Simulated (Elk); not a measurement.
Semilocal against TB-mBJ bands of LiCl (Fm-3m)

```
Li Cl
1.0
     0.00000    2.56477    2.56477
     2.56477    0.00000    2.56477
     2.56477    2.56477    0.00000
Li Cl
1 1
Cartesian
  0.0000 0.0000 0.0000
  2.5648 2.5648 2.5648
```

The conventional cell has a = 5.130 Å, b = 5.130 Å, c = 5.130 Å, α = 90.00°, β = 90.00°, γ = 90.00°. Around Li (atom 1) lie 6 Cl at 2.56 Å. Cl (atom 2) is surrounded by 6 Li at 2.56 Å.

Level of theory, where no other is named: LDA, all-electron APW+lo in Elk 11.2.3 with local patches, scalar-relativistic. k mesh 8×8×8, Fermi-Dirac smearing of 0.027 eV, RKmax 7.5. Cell and positions are as listed in the database, not relaxed.

**Question.** The LDA gap on a 16×16×16 mesh is 5.992 eV. What does the TB-mBJ potential give (16×16×16 mesh)?

**Answer.** 8.534 eV with c = 1.339; the least direct gap is 8.534 eV.

**Question.** How do the optical peaks compare (independent particles; heights depend on the line widths given, and the highest peak can be another feature in each run)?

**Answer.** LDA:

| Item | Value |
| --- | --- |
| Window top | 30 eV |
| Line width | 0.1088 eV |
| Further gaussian width | 0.3 eV |
| Highest loss peak energy x | 21.54 eV |
| Highest loss peak height x | 4.761 |
| Highest eps2 peak energy x | 9.904 eV |
| Highest eps2 peak height x | 6.88 |
| Refractive index at 1 eV, x-polarised | 1.845 |
| Refractive index at 2 eV, x-polarised | 1.869 |

TB-mBJ:

```json
{
  "Window top": "30 eV",
  "Line width": "0.1905 eV",
  "Further gaussian width": "0.3 eV",
  "Highest loss peak energy x": "22.37 eV",
  "Highest loss peak height x": "4.874",
  "Highest eps2 peak energy x": "11.92 eV",
  "Highest eps2 peak height x": "6.095",
  "Refractive index at 1 eV, x-polarised": "1.635",
  "Refractive index at 2 eV, x-polarised": "1.646"
}
```

**Question.** What band masses does TB-mBJ give (Cartesian directions; branches that no parabola fits are left out)?

**Answer.** 

```
Band gap : 8.534 eV
```

```tsv
side	k a (r.l.u.)	k b (r.l.u.)	k c (r.l.u.)	direction	number	level from edge (eV)	band mass (mₑ)
valence	0	0	0	100	3	0	-0.865
valence	0	0	0	100	2	0	-2.21
valence	0	0	0	100	1	0	-2.21
conduction	0	0	0	100	1	0	0.524
valence	0	0	0	110	3	0	-0.628
valence	0	0	0	110	2	0	-2.21
conduction	0	0	0	110	1	0	0.524
valence	0	0	0	111	3	0	-0.575
valence	0	0	0	111	2	0	-6.21
valence	0	0	0	111	1	0	-6.21
conduction	0	0	0	111	1	0	0.524
```

**Question.** On TB-mBJ bands, with local fields and a 10×10×10 mesh, what does TDDFT give with the bootstrap kernel?

**Answer.** 

```json
{"Window top": "30 eV", "Line width": "0.1905 eV", "Further gaussian width": "0.3 eV", "Highest loss peak energy x": "22.86 eV", "Highest loss peak height x": "2.156", "Highest eps2 peak energy x": "9.331 eV", "Highest eps2 peak height x": "6.082", "Refractive index at 1 eV, x-polarised": "1.601", "Refractive index at 2 eV, x-polarised": "1.614"}
```

**Question.** How do the TB-mBJ gap and conduction levels move with ln V (eV, read on the k mesh of the ground-state run, against the valence maximum; volume scaled by ±2 % with shape and fractional positions held)?

**Answer.** 

```
Gap slope      : -4.832 eV
TB-mBJ c slope : 0.01705
```

| name | level slope (eV) |
| --- | --- |
| Gamma | -4.83 |
| L | 0.13 |
| K | 0.61 |
| X | -0.4 |
| W | -1.81 |

Limits of these numbers: an audit marked the listed cell as up to 0.3 per cent off later refinements; TB-mBJ has no energy functional, levels alone carry meaning; semilocal gaps are low, and what follows the gap (onsets, screening, light masses) shifts with it; this read-out of Elk was held against a second program or published values on a few crystals only; spectra summed at the mesh points alone; without spin-orbit coupling, bands that meet at the valence top are not the light and heavy holes of experiment; TB-mBJ tends to narrow bands, so its masses often come out heavy; local fields cut at few waves.

Time and hardware: 9 timed runs behind this (inputs of 2 atoms) took 5.4 s to 7.3 min of wall time each (median 32 s), on one thread of AMD EPYC 7R43 (Zen 3). Launch command: `OMP_NUM_THREADS=1 elk`. The hosts were shared with other jobs.
